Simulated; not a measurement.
The calculation used an electronic-structure code, DFT PBE, scalar-relativistic, plane waves, PAW. All cells share a 420 eV cutoff and Γ-centred k meshes spaced at most 0.3 Å⁻¹ (0.19 for metals, 2π included).

All energies are static (0 K, no zero-point motion). Larger cells and other orderings weren't all tried, so the list isn't exhaustive. The k mesh leaves about 4 meV/atom of noise in metals. No run is spin-polarised.

4 distinct structures were compared, and only named types are asked about.

(1) Which is lower for PPd₃, the ReO3 or the BiF3 (D0_3) structure, and by how much?

Answers

(1) The BiF3 (D0_3) structure, by 220 meV/atom. It takes 14.8 Å³/atom against 22.6.

Run times: 6 of the runs behind this (PBE cell relaxation) took 4.3 s to 3.4 min of wall time each (median 90 s), on 1 to 4 threads of various Intel Xeon processors (where recorded). Some shared hosts; development build.
